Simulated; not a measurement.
# Strain and the gap of BiOBr (P4/nmm)

A 6-atom cell of BiOBr started from a crystallographic database, relaxed with r2SCAN+rVV10. Space group P4/nmm (No. 129), tetragonal; a = 3.919 Å, c = 8.159 Å in the conventional setting, 20.89 Å³ an atom. Bi is surrounded by 4 O at 2.32 Å and 4 Br at 3.18 Å; Br is surrounded by 4 Bi at 3.18 Å; O is surrounded by 4 Bi at 2.32 Å.

The axes x, y and z are those of this cell:
```yaml
crystal:
  lattice:
    - [3.91937, 0.00000, 0.00000]
    - [0.00000, 3.91937, 0.00000]
    - [0.00000, 0.00000, 8.15854]
  atoms:
    - { symbol: Bi, position: [0.00000, 0.50000, 0.15254] }
    - { symbol: Bi, position: [0.50000, 0.00000, 0.84746] }
    - { symbol: Br, position: [0.00000, 0.50000, 0.65757] }
    - { symbol: Br, position: [0.50000, 0.00000, 0.34243] }
    - { symbol: O, position: [0.00000, 0.00000, 0.00000] }
    - { symbol: O, position: [0.50000, 0.50000, 0.00000] }
```

Unstrained: PBE gives an indirect gap of 2.167 eV, from k = (0, 0.401, -1/2) to Z; the least direct gap is 2.369 eV at Z. r2SCAN gives an indirect gap of 2.551 eV, from k = (0, 0.401, -1/2) to Z; the least direct gap is 2.770 eV at Z. The HSE06 gap is indirect, 3.043 eV (k = (0, 0.401, -1/2) to Z), below the direct gap of 3.296 eV at Z. Meshes: PBE 6×6×4, r2SCAN 6×6×4, HSE06 4×4×2. Strains are changes of length per length. After each strain the atoms were relaxed again with r2SCAN+rVV10 in this cell and within any symmetry left, so distortions that break it or need a larger cell weren't tested; points keep the names that they have in the unstrained zone. The values are computed, spin-unpolarised, and not measurements.

Changes of the least gap in eV (an overlap counts as a negative gap):
```tsv
strain	volume change (%)	space group	PBE	r2SCAN	HSE06
uniaxial +3.68 % along x	+3.7	Pmmn	-0.141	-0.149	-0.141
uniaxial +5.0 % along y	+5.0	Pmmn	-0.186	-0.197	-0.188
isotropic +0.71 % on every length	+2.1	P4/nmm	-0.038	-0.040	-0.033
```

Uniaxial +3.68 % along x, other directions held. HSE06: the gap goes from 3.043 to 2.902 eV (-0.141 eV); the edges go from (0, 0.401, -1/2) → Z to (0.432, 0, -1/2) → Z. Stress change with PBE, compression positive: xx -4.23, yy -2.02, zz -0.98 GPa.

Uniaxial +5.0 % along y, other directions held. HSE06: the gap goes from 3.043 to 2.855 eV (-0.188 eV); the edges go from (0, 0.401, -1/2) → Z to Γ–X (0.81) → Z. Stress change with PBE, compression positive: xx -2.62, yy -5.57, zz -1.29 GPa.

Isotropic +0.71 % on every length. HSE06: the gap goes from 3.043 to 3.010 eV (-0.033 eV). Stress change with PBE, compression positive: xx -1.45, yy -1.45, zz -0.61 GPa.

Spin-orbit coupling is left out; in compounds of Pb, Bi, Tl or Hg it can lower a gap by up to about 1 eV, split its edges or invert the bands.

Where an edge lies off the special points, it is a point of the mesh or the k point where a search put PBE's edge or least direct gap, reused for the other functionals, whose own edges may lie a little apart.

Coordinates of k points refer to the reciprocal vectors of the primitive cell of the runs.

The meshes of the hybrids are coarse, so their gaps aren't converged to the digits shown.

Wall-clock times with 6 atoms in the input: PBE single point (4 runs), 2.9 to 3.6 s each; r2SCAN single point (4 runs), 5.4 to 9 s each; HSE06 single point (4 runs), 42 to 53 s each. They ran on 4 threads of Arm Neoverse V2. Launch command: `dft run input.yaml --threads 4 --pin off --max-ram 4608MiB --backend cpu --events-out ev --progress --plain --runs-dir out`. The times give a sense of scale, and aren't a controlled comparison. The hosts were shared, so the times are rough. The program was a development build.
